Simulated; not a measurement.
# One relaxed cell of CsTe2O6 at several levels

A database entry relaxed whole under r2SCAN at zero pressure (R-3m, No. 166):

```
CELL_PARAMETERS angstrom
3.65628 2.11095 6.12075
-3.65628 2.11095 6.12075
0.00000 -4.22191 6.12075
ATOMIC_POSITIONS crystal
Cs 0.12247 0.12247 0.12247
Cs 0.87753 0.87753 0.87753
Te 0.50000 0.50000 0.50000
Te 0.50000 0.50000 0.00000
Te 0.00000 0.50000 0.50000
Te 0.50000 0.00000 0.50000
O 0.18507 0.57501 0.18507
O 0.18507 0.18507 0.57501
O 0.57501 0.18507 0.18507
O 0.81493 0.42499 0.81493
O 0.42499 0.81493 0.81493
O 0.81493 0.81493 0.42499
O 0.57116 0.16186 0.57116
O 0.57116 0.57116 0.16186
O 0.16186 0.57116 0.57116
O 0.42884 0.83814 0.42884
O 0.83814 0.42884 0.42884
O 0.42884 0.42884 0.83814
```

Its volume is 15.75 Å³ an atom, +1.3 % against the entry's 15.55, a measured cell (2011, 298 K).

Single points on this cell with plane-wave PAW DFT (r2SCAN 500 eV, hybrids 420 eV; fermi-dirac occupations of width 0.020 eV; no moments): r2SCAN on a 6×6×6 Γ-centred mesh; r2SCAN with spin-orbit coupling on a 4×4×4 Γ-centred mesh; HSE06 on a 2×2×2 Γ-centred mesh; PBE0 on a 2×2×2 Γ-centred mesh.

Q: How do gap, pressure and charges move from level to level?

A: The runs give:

| level | gap (eV), or kind | pressure (GPa) | Bader charge of Cs (e) | Bader charge of Te (e) | Bader charge of O (e) |
| --- | --- | --- | --- | --- | --- |
| r2SCAN | 1.01 | 0.0 | +0.91 | +3.24 | -1.23 |
| r2SCAN with spin-orbit coupling | 1.01 | 0.0 | +0.91 | +3.23 | -1.23 |
| HSE06 | its mesh misses the band edges | -1.3 | +0.92 | +3.26 | -1.24 |
| PBE0 | its mesh misses the band edges | -1.4 | +0.92 | +3.27 | -1.24 |

Under r2SCAN the gap is 1.01 eV, over mesh and band path. Spin-orbit coupling moves the r2SCAN gap by +0.00 eV.

Caveats: the relaxation kept the start's symmetry; hybrid pressures are good to a few tenths of a GPa; pressure is positive in compression.

Time and hardware: 5 timed runs behind this (inputs of 18 atoms) took 29 s to 3.3 min of wall time each (median 45 s), on 6 threads of Intel Xeon 6975P-C (Granite Rapids). Launch command: `dft run input.yaml --threads 6 --pin off --max-ram 14336MiB --backend cpu --events-out ev --progress --plain --runs-dir out`. The hosts were shared, and the program was a development build.
